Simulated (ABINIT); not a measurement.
# HfS (P-6m2) in ABINIT: a series of runs

One crystal, HfS, is run at these levels: PBEsol, RPBE, BLYP, AM05, revPBE; tasks: single point.

All numbers are computed with ABINIT 10.8.3 (patched build); they aren't measurements. Logs are shortened: lines on timing, memory, paths and dates and some standing lists are left out, and cuts for length are marked. The log counts tension as positive stress, the text compression.

### Step 1. The structure

It takes space group P-6m2 (No. 187, hexagonal). Conventional cell: a = 3.385 Å, b = 3.385 Å, c = 3.429 Å, α = 90.00°, β = 90.00°, γ = 120.00°. Around Hf (site symmetry -6m2) lie 6 S at 2.60 Å. Around S (site symmetry -6m2) lie 6 Hf at 2.60 Å.

The cell comes from a database or a generator and needn't be the stable form of this composition.

### Step 2. Single point, PBEsol

Input file run.abi:

```
# Pseudopotentials
pp_dirpath "./"
pseudos "Hf.GGA_PBE-JTH.xml, S.GGA_PBE-JTH.xml"

# Structure
acell 6.3970933118 6.3970933117 6.4803167811
rprim
     1.0000000000     0.0000000000     0.0000000000
    -0.5000000000     0.8660254038     0.0000000000
     0.0000000000     0.0000000000     1.0000000000
ntypat 2
znucl 72 16
natom 2
typat 1 2
xred
     0.0000000000     0.0000000000     0.0000000000
     0.6666666667     0.3333333333     0.5000000000

# Plane-wave basis
ecut 24.0
pawecutdg 46.0
pawxcdev 0

# k points
kptopt 1
ngkpt 9 9 8
nshiftk 1
shiftk 0.0 0.0 0.0

# Exchange and correlation
ixc -116133

# Bands and occupations
nband 13
occopt 3
tsmear 0.05 eV

# SCF cycle
nstep 100
tolvrs 1.0e-9

# Output
iomode 3
prtwf 0
prtden 0
prteig 0
prtebands 0
enunit 2
```

Potentials or basis: JTH PAW PBE v2.0.

Started as:

```sh
$ abinit run.abi > log 2>&1
```

run.abo:

```text
.Version 10.8.3 of ABINIT
 Symmetries : space group P-6 m 2 (#187); Bravais hP (primitive hexag.)
================================================================================
 Values of the parameters that define the memory need of the present run
     intxc =       0    ionmov =       0      iscf =      17    lmnmax =      18
     lnmax =       6     mgfft =      30  mpssoang =       3    mqgrid =    3001
     natom =       2  nloc_mem =       2    nspden =       1   nspinor =       1
    nsppol =       1      nsym =      12    n1xccc =       1    ntypat =       2
    occopt =       3   xclevel =       2
       mpw =        1317          nfft =       27000          nkpt =          60
 PAW method is used; the additional fine FFT grid is defined by:
   mgfftf=        40    nfftf =     64000
================================================================================
================================================================================

--------------------------------------------------------------------------------
------------- Echo of variables that govern the present computation ------------
--------------------------------------------------------------------------------
 -outvars: echo values of preprocessed input variables --------
            acell      6.3970933118E+00  6.3970933117E+00  6.4803167811E+00 Bohr
              amu      1.78490000E+02  3.20660000E+01
             ecut      2.40000000E+01 Hartree
           enunit           2
                       outvar_i_n : Printing only first  50 k-points.
              ixc     -116133
                       outvar_i_n : Printing only first  50 k-points.
         kptrlatt        9    0    0      0    9    0      0    0    8
          kptrlen      5.18425342E+01
            natom           2
            nband          13
            ngfft          30      30      30
          ngfftdg          40      40      40
             nkpt          60
            nstep         100
             nsym          12
           ntypat           2
                       prtocc : prtvol=0, do not print more k-points.
           occopt           3
        pawecutdg      4.60000000E+01 Hartree
         pawxcdev           0
           prtden           0
        prtebands           0
           prteig           0
            prtwf           0
            rprim      1.0000000000E+00  0.0000000000E+00  0.0000000000E+00
                      -5.0000000000E-01  8.6602540380E-01  0.0000000000E+00
                       0.0000000000E+00  0.0000000000E+00  1.0000000000E+00
          spgroup         187
           tolvrs      1.00000000E-09
           tsmear      1.83746611E-03 Hartree
            typat      1  2
           useylm           1
                       outvars : Printing only first  50 k-points.
           xangst      0.0000000000E+00  0.0000000000E+00  0.0000000000E+00
                       1.6925979972E+00  9.7722190929E-01  1.7146179788E+00
            xcart      0.0000000000E+00  0.0000000000E+00  0.0000000000E+00
                       3.1985466559E+00  1.8466817728E+00  3.2401583905E+00
             xred      0.0000000000E+00  0.0000000000E+00  0.0000000000E+00
                       6.6666666667E-01  3.3333333333E-01  5.0000000000E-01
            znucl       72.00000   16.00000

[... 138 lines left out ...]
 frms,max,avg= 1.4429614E-27 2.4992825E-27   0.000E+00  0.000E+00  0.000E+00 e/A
 length scales=  6.397093311800  6.397093311700  6.480316781100 bohr
              =  3.385195994328  3.385195994275  3.429235957664 angstroms
 Fermi (or HOMO) energy (hartree) =   0.14819   Average Vxc (hartree)=  -0.44074
 Eigenvalues (hartree) for nkpt=  60  k points:
 kpt#   1, nband= 13, wtk=  0.00154, kpt=  0.0000  0.0000  0.0000 (reduced coord)
  -2.15142   -1.00283   -0.99322   -0.99322   -0.45123    0.00060    0.00060    0.00792
   0.03235    0.20326    0.24189    0.24394    0.25649
      occupation numbers for kpt#   1
   2.00000    2.00000    2.00000    2.00000    2.00000    2.00000    2.00000    2.00000
   2.00000    0.00000    0.00000    0.00000    0.00000
 prteigrs : prtvol=0 or 1, do not print more k-points.

 Fermi (or HOMO) energy (eV) =   4.03234   Average Vxc (eV)= -11.99322
 Eigenvalues (   eV  ) for nkpt=  60  k points:
 kpt#   1, nband= 13, wtk=  0.00154, kpt=  0.0000  0.0000  0.0000 (reduced coord)
 -58.54317  -27.28852  -27.02693  -27.02693  -12.27871    0.01633    0.01633    0.21552
   0.88024    5.53104    6.58223    6.63787    6.97952
 prteigrs : prtvol=0 or 1, do not print more k-points.

--- !EnergyTerms
iteration_state     : {dtset: 1, }
comment             : Components of total free energy in Hartree
kinetic             :  9.98905625568908E+00
hartree             :  7.15137798849955E+00
xc                  : -1.26911591543108E+01
Ewald energy        : -5.04323222722907E+01
psp_core            :  7.52902450795355E+00
local_psp           : -3.93438056353883E+00
PAW spherical_terms : -1.81258825335785E+01
internal            : -6.05142857715767E+01
'-kT*entropy'       : -3.79120586400461E-05
total_energy        : -6.05143236836353E+01
total_energy_eV     : -1.64667863516972E+03
...

--- !EnergyTermsDC
iteration_state     : {dtset: 1, }
comment             : '"Double-counting" decomposition of free energy'
band_energy         : -1.12845980572276E+01
Ewald energy        : -5.04323222722907E+01
psp_core            :  7.52902450795355E+00
xc_dc               : -1.20028198712159E+01
PAW spherical_terms :  5.67642733078619E+00
internal            : -6.05142883619945E+01
'-kT*entropy'       : -3.79120586400461E-05
total_energy_dc     : -6.05143262740531E+01
total_energy_dc_eV  : -1.64667870565858E+03
...

--- !EnergyTermsWithPAWCore
iteration_state     : {dtset: 1, }
comment             : 'Components of total free energy, including PAW core contributions'
Total energy        : -1.54726788494969E+04
Total energy DC     : -1.54726788520873E+04
Total energy (eV)   : -4.21033040433682E+05
Total energy DC (eV): -4.21033040504170E+05
...

 Cartesian components of stress tensor (hartree/bohr^3)
  sigma(1 1)=  1.26607960E-04  sigma(3 2)=  0.00000000E+00
  sigma(2 2)=  1.26607960E-04  sigma(3 1)=  0.00000000E+00
  sigma(3 3)=  1.33576851E-04  sigma(2 1)= -2.97013426E-13

-Cartesian components of stress tensor (GPa)         [Pressure= -3.7933E+00 GPa]
- sigma(1 1)=  3.72493480E+00  sigma(3 2)=  0.00000000E+00
- sigma(2 2)=  3.72493479E+00  sigma(3 1)=  0.00000000E+00
- sigma(3 3)=  3.92996664E+00  sigma(2 1)= -8.73843668E-09

== END DATASET(S) ==============================================================
================================================================================

 -outvars: echo values of variables after computation  --------
            acell      6.3970933118E+00  6.3970933117E+00  6.4803167811E+00 Bohr
           etotal     -6.0514326274E+01
            fcart     -0.0000000000E+00  4.8603306803E-29 -0.0000000000E+00
                      -0.0000000000E+00 -4.8603306803E-29 -0.0000000000E+00
            rprim      1.0000000000E+00  0.0000000000E+00  0.0000000000E+00
                      -5.0000000000E-01  8.6602540380E-01  0.0000000000E+00
                       0.0000000000E+00  0.0000000000E+00  1.0000000000E+00
           strten      1.2660796046E-04  1.2660796030E-04  1.3357685100E-04
                       0.0000000000E+00  0.0000000000E+00 -2.9701342594E-13
           xangst      0.0000000000E+00  0.0000000000E+00  0.0000000000E+00
                       1.6925979972E+00  9.7722190929E-01  1.7146179788E+00
             xred      0.0000000000E+00  0.0000000000E+00  0.0000000000E+00
                       6.6666666667E-01  3.3333333333E-01  5.0000000000E-01
 Calculation completed.
```

It took 28 s on 1 thread of Arm Neoverse V2, shared host; peak memory 0.13 GiB.

What came out:

* Free energy: -1646.6787 eV
* Pressure: -3.8 GPa
* Band gap on the k mesh: none (metal or under the smearing width)
* Valence electrons inside the program's atomic spheres: Hf 9.56; S 3.66

Caveat: the PAW data sets were made with another functional, which shifts forces and pressure a little. The run has no spin-orbit coupling, so splittings on Hf are missing.

### Step 3. Single point, RPBE

run.abi, as its differences from that of step 2:

```diff
@@ -30,3 +30,3 @@
 # Exchange and correlation
-ixc -116133
+ixc 15
```

Potentials or basis: JTH PAW PBE v2.0.

Started as:

```sh
$ abinit run.abi > log 2>&1
```

Wall time 23 s (1 thread of Arm Neoverse V2, shared host); peak memory 0.13 GiB.

Results (log left out):

```yaml
Free_energy: -1642.6718 eV
Pressure: 4.6 GPa
Band_gap_on_the_k_mesh: none (metal or under the smearing width)
Valence_electrons_inside_the_program's_atomic_spheres: Hf 9.54; S 3.68
```

Stress tensor (GPa, compression positive):
```
4.27 0.00 0.00
0.00 4.27 0.00
0.00 0.00 5.36
```

Levels at points of the mesh, in eV from the Fermi level:
```tsv
k point	band 5	band 6	band 7	band 8	band 9	band 10	band 11	band 12	band 13
(0.00, 0.00, 0.00)	-16.42	-4.11	-4.11	-3.93	-3.16	1.52	2.57	2.67	2.91
(0.00, 0.00, 0.50)	-14.84	-8.93	-3.68	-3.68	-0.03	-0.03	2.00	2.00	2.18
```

Caveat: the PAW data sets were made with another functional, which shifts forces and pressure a little. Spin-orbit coupling is left out, which matters for the levels of Hf.

### Step 4. Single point, BLYP

run.abi, as its differences from that of step 3:

```diff
@@ -30,3 +30,3 @@
 # Exchange and correlation
-ixc 15
+ixc -106131
```

Potentials or basis: JTH PAW PBE v2.0.

Started as:

```sh
$ abinit run.abi > log 2>&1
```

run.abo:

```text
.Version 10.8.3 of ABINIT
 Symmetries : space group P-6 m 2 (#187); Bravais hP (primitive hexag.)
================================================================================
 Values of the parameters that define the memory need of the present run
     intxc =       0    ionmov =       0      iscf =      17    lmnmax =      18
     lnmax =       6     mgfft =      30  mpssoang =       3    mqgrid =    3001
     natom =       2  nloc_mem =       2    nspden =       1   nspinor =       1
    nsppol =       1      nsym =      12    n1xccc =       1    ntypat =       2
    occopt =       3   xclevel =       2
       mpw =        1317          nfft =       27000          nkpt =          60
 PAW method is used; the additional fine FFT grid is defined by:
   mgfftf=        40    nfftf =     64000
================================================================================
================================================================================

--------------------------------------------------------------------------------
------------- Echo of variables that govern the present computation ------------
--------------------------------------------------------------------------------
 -outvars: echo values of preprocessed input variables --------
            acell      6.3970933118E+00  6.3970933117E+00  6.4803167811E+00 Bohr
              amu      1.78490000E+02  3.20660000E+01
             ecut      2.40000000E+01 Hartree
           enunit           2
                       outvar_i_n : Printing only first  50 k-points.
              ixc     -106131
                       outvar_i_n : Printing only first  50 k-points.
         kptrlatt        9    0    0      0    9    0      0    0    8
          kptrlen      5.18425342E+01
            natom           2
            nband          13
            ngfft          30      30      30
          ngfftdg          40      40      40
             nkpt          60
            nstep         100
             nsym          12
           ntypat           2
                       prtocc : prtvol=0, do not print more k-points.
           occopt           3
        pawecutdg      4.60000000E+01 Hartree
         pawxcdev           0
           prtden           0
        prtebands           0
           prteig           0
            prtwf           0
            rprim      1.0000000000E+00  0.0000000000E+00  0.0000000000E+00
                      -5.0000000000E-01  8.6602540380E-01  0.0000000000E+00
                       0.0000000000E+00  0.0000000000E+00  1.0000000000E+00
          spgroup         187
[... 162 lines left out ...]
   2.00000    0.00000    0.00000    0.00000    0.00000
 prteigrs : prtvol=0 or 1, do not print more k-points.

 Fermi (or HOMO) energy (eV) =   4.66377   Average Vxc (eV)= -11.17316
 Eigenvalues (   eV  ) for nkpt=  60  k points:
 kpt#   1, nband= 13, wtk=  0.00154, kpt=  0.0000  0.0000  0.0000 (reduced coord)
 -58.10817  -26.85967  -26.59674  -26.59674  -11.68278    0.57069    0.57069    0.78167
   1.61018    6.30714    7.14241    7.22033    7.54088
 prteigrs : prtvol=0 or 1, do not print more k-points.

--- !EnergyTerms
iteration_state     : {dtset: 1, }
comment             : Components of total free energy in Hartree
kinetic             :  1.01214739302147E+01
hartree             :  7.22021653396344E+00
xc                  : -1.26942638717735E+01
Ewald energy        : -5.04323222722907E+01
psp_core            :  7.52902450795355E+00
local_psp           : -4.10748833073576E+00
PAW spherical_terms : -1.80091043732201E+01
internal            : -6.03724638758884E+01
'-kT*entropy'       : -3.81660036620477E-05
total_energy        : -6.03725020418920E+01
total_energy_eV     : -1.64281947169820E+03
...

--- !EnergyTermsDC
iteration_state     : {dtset: 1, }
comment             : '"Double-counting" decomposition of free energy'
band_energy         : -1.09283964311553E+01
Ewald energy        : -5.04323222722907E+01
psp_core            :  7.52902450795355E+00
xc_dc               : -1.22354233408959E+01
PAW spherical_terms :  5.69464789517932E+00
internal            : -6.03724696412091E+01
'-kT*entropy'       : -3.81660036620477E-05
total_energy_dc     : -6.03725078072128E+01
total_energy_dc_eV  : -1.64281962858057E+03
...

--- !EnergyTermsWithPAWCore
iteration_state     : {dtset: 1, }
comment             : 'Components of total free energy, including PAW core contributions'
Total energy        : -1.54788045913014E+04
Total energy DC     : -1.54788045970667E+04
Total energy (eV)   : -4.21199730359966E+05
Total energy DC (eV): -4.21199730516848E+05
...

 Cartesian components of stress tensor (hartree/bohr^3)
  sigma(1 1)= -3.03342940E-04  sigma(3 2)=  0.00000000E+00
  sigma(2 2)= -3.03342940E-04  sigma(3 1)=  0.00000000E+00
  sigma(3 3)= -3.42998103E-04  sigma(2 1)= -2.93136222E-13

-Cartesian components of stress tensor (GPa)         [Pressure=  9.3136E+00 GPa]
- sigma(1 1)= -8.92465742E+00  sigma(3 2)=  0.00000000E+00
- sigma(2 2)= -8.92465743E+00  sigma(3 1)=  0.00000000E+00
- sigma(3 3)= -1.00913526E+01  sigma(2 1)= -8.62436542E-09

== END DATASET(S) ==============================================================
================================================================================

 -outvars: echo values of variables after computation  --------
            acell      6.3970933118E+00  6.3970933117E+00  6.4803167811E+00 Bohr
           etotal     -6.0372507807E+01
            fcart     -0.0000000000E+00  9.7206613607E-29 -0.0000000000E+00
                      -0.0000000000E+00 -9.7206613607E-29 -0.0000000000E+00
            rprim      1.0000000000E+00  0.0000000000E+00  0.0000000000E+00
                      -5.0000000000E-01  8.6602540380E-01  0.0000000000E+00
                       0.0000000000E+00  0.0000000000E+00  1.0000000000E+00
           strten     -3.0334294022E-04 -3.0334294037E-04 -3.4299810260E-04
                       0.0000000000E+00  0.0000000000E+00 -2.9313622238E-13
           xangst      0.0000000000E+00  0.0000000000E+00  0.0000000000E+00
                       1.6925979972E+00  9.7722190929E-01  1.7146179788E+00
             xred      0.0000000000E+00  0.0000000000E+00  0.0000000000E+00
                       6.6666666667E-01  3.3333333333E-01  5.0000000000E-01
 Calculation completed.
```

Wall time 28 s (1 thread of Arm Neoverse V2, shared host); peak memory 0.13 GiB.

Results:

```
Free energy                                           : -1642.8196 eV
Pressure                                              : 9.3 GPa
Band gap on the k mesh                                : none (metal or under the smearing width)
Valence electrons inside the program's atomic spheres : Hf 9.58; S 3.73
```

Caveat: the PAW data sets were made with another functional, which shifts forces and pressure a little.

[end of part 1 of 2]
